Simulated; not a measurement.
# Two states of CuF$_{2}$

```xyz
6
Lattice="4.5328 0.0000 0.0000 0.0000 4.4834 0.0000 -0.3808 0.0000 3.2564" Properties=species:S:1:pos:R:3 pbc="T T T"
Cu    0.0000    0.0000    0.0000
Cu    2.0760    2.2417    1.6282
F     1.3431    1.3450    0.1433
F     0.7329    3.5867    1.4849
F     2.8089    3.1384    3.1132
F     3.4191    0.8967    1.7715
```

Level: r2SCAN; 500 eV; 4×4×6 Γ-centred mesh; fermi-dirac occupations (width 0.1 eV); the program, fixed geometry.

State A: Cu1 down, Cu2 up (collinear spin). State B: Cu1 up, Cu2 up (collinear spin).

Q: Which state is lower, and how do they differ?

A: State A is lower by 8.2 meV an atom at zero smearing.

| state | free energy (meV/atom) | largest moment in a small sphere (μB) | net moment (μB/cell) | gap on mesh (eV) | pressure (GPa) | largest force (eV/Å) |
| --- | --- | --- | --- | --- | --- | --- |
| A | 0.0 | 0.74 | 0.00 | 1.15 | 4.5 | 0.27 |
| B | 8.0 | 0.78 | 2.00 | 0.69 | 4.9 | 0.31 |

Origin: a database entry at a rescaled volume.

Of two timed runs behind this (inputs of 6 atoms), the shorter needed 87 s of wall time and the longer 2.3 min, on one thread (processor not recorded). The program was a development build.
